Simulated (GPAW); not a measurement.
Write an ASE script for GPAW 26.7.0 that does the following.

```
Task                : relaxation of cell and atoms
Functional          : PBE
Dispersion          : D4
Potentials or basis : GPAW PAW data sets (gpaw-data 1.2.1)
Cutoff              : 600 eV
Basis               : pw
k mesh              : 7 × 7 × 7
Occupations         : fermi-dirac, width 0.05 eV
Spin                : no spin polarisation
Maxiter             : 150
Optimizer           : BFGS
Fmax                : 0.05 eV/Å
Max steps           : 100
Convergence         : density=1e-05 forces=0.0001
```

CdTe:

```
Te Cd
1.0
     0.00000    3.20500    3.20500
     3.20500    0.00000    3.20500
     3.20500    3.20500    0.00000
Te Cd
1 1
Direct
  0.75000 0.75000 0.75000
  0.00000 0.00000 0.00000
```

One way to write it, as run:

run.py

```python
from ase import Atoms
from ase.calculators.mixing import SumCalculator
from ase.filters import FrechetCellFilter
from ase.io import write
from ase.optimize import BFGS
from dftd4.ase import DFTD4
from gpaw import GPAW, PW

atoms = Atoms(['Te', 'Cd'],
              cell=[[0.0, 3.205, 3.205],
                    [3.205, 0.0, 3.205],
                    [3.205, 3.205, 0.0]],
              scaled_positions=[[0.75, 0.75, 0.75],
                                [0.0, 0.0, 0.0]],
              pbc=True)

calc = GPAW(mode=PW(600),
            xc='PBE',
            kpts={'size': (7, 7, 7), 'gamma': True},
            occupations={'name': 'fermi-dirac', 'width': 0.05},
            nbands=18,
            convergence={'density': 1e-05, 'forces': 0.0001},
            maxiter=150,
            txt='gpaw.txt')
atoms.calc = SumCalculator([calc, DFTD4(method='pbe')])
opt = BFGS(FrechetCellFilter(atoms), trajectory='relax.traj', logfile='-')
done = opt.run(fmax=0.05, steps=100)
calc.write('gs.gpw')
write('result.traj', atoms)
print('Converged:', done)
print('Cell:', atoms.cell.cellpar().round(4))
print('Volume:', round(atoms.get_volume(), 4))
print(atoms.get_scaled_positions().round(5))
```

Potentials or basis: GPAW PAW data sets (gpaw-data 1.2.1), pw.

Command:

```sh
$ OMP_NUM_THREADS=1 python run.py
```

Results of the run:

The relaxed volume is 34.19 Å³/atom. The relaxed cell is a = 4.590 Å, b = 4.590 Å, c = 4.590 Å, α = 60.00°, β = 60.00°, γ = 60.00°, the space group after relaxing (to 0.05 Å) is F-43m (No. 216) and the energy gained by relaxing is 7.2 meV/atom. The ionic steps are 3 and the pressure after relaxing is 0.1 GPa. The band gap on the k mesh is 0.76 eV, direct. The dispersion energy per atom is -0.354 eV.

Caveat: the real-space grid changes only in steps as the cell moves; spin-orbit coupling is left out, which moves the levels of the heavy elements.

Run time: 74 s on 1 thread of Arm Neoverse V2, with other jobs on the host, peak memory 0.25 GiB.
